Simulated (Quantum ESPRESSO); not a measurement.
An input for Quantum ESPRESSO 7.5 (CsH):

Contents of pw.in:

```
&CONTROL
  calculation = 'relax'
  prefix = 'pwscf'
  outdir = './tmp'
  pseudo_dir = './pseudo'
  tprnfor = .true.
  disk_io = 'low'
  verbosity = 'high'
  nstep = 40
  forc_conv_thr = 0.0004
  etot_conv_thr = 1d-05
/
&SYSTEM
  ibrav = 0
  nat = 4
  ntyp = 2
  ecutwfc = 60
  ecutrho = 480
  nbnd = 16
  input_dft = 'pbesol'
  occupations = 'smearing'
  smearing = 'fd'
  degauss = 0.00999582
  vdw_corr = 'grimme-d3'
  dftd3_version = 5
/
&ELECTRONS
  conv_thr = 1d-05
  electron_maxstep = 120
  mixing_beta = 0.5
/
&IONS
  ion_dynamics = 'bfgs'
/
ATOMIC_SPECIES
Cs   132.9055 Cs_pbe_v1.uspp.F.UPF
H      1.0080 H.pbe-rrkjus_psl.1.0.0.UPF
CELL_PARAMETERS angstrom
   0.0000000000   -3.1880000000   -3.1880000000
  -3.1880000000    0.0000000000   -3.1880000000
   3.1880000000    3.1880000000   -6.3760000000
ATOMIC_POSITIONS crystal
Cs     0.4756016900    0.4548308500    0.5071534600
Cs     0.0243983100    0.0451691500    0.9928465400
H      0.7148513700    0.7897009700    0.7803497500
H      0.2851486300    0.2102990300    0.2196502500
K_POINTS automatic
4 4 2 1 1 1
```

Potentials or basis: SSSP 1.3 efficiency PBE.

The run is started by

```console
$ OMP_NUM_THREADS=1 pw.x -in pw.in > pw.out
```

**Question.** What does the program do with it?

**Answer.** The run stopped without a result. It printed:

pw.out:

```text
This program is part of the open-source Quantum ESPRESSO suite
     for quantum simulation of materials; please cite
         "P. Giannozzi et al., J. Phys.:Condens. Matter 21 395502 (2009);
         "P. Giannozzi et al., J. Phys.:Condens. Matter 29 465901 (2017);
         "P. Giannozzi et al., J. Chem. Phys. 152 154105 (2020);
     in publications or presentations arising from this work. More details at

     IMPORTANT: XC functional enforced from input :
     Exchange-correlation= PBESOL
                           (   1   4  10   8   0   0   0)
     Any further DFT definition will be discarded
     Please, verify this is what you really want

 program stopped due to: functional name unknown
STOP must stop!
```

Cost: the Quantum ESPRESSO run behind this (4 atoms in its input) lasted 0.15 s of wall time on one thread of Arm Neoverse N1. The host was shared, so the time is rough.
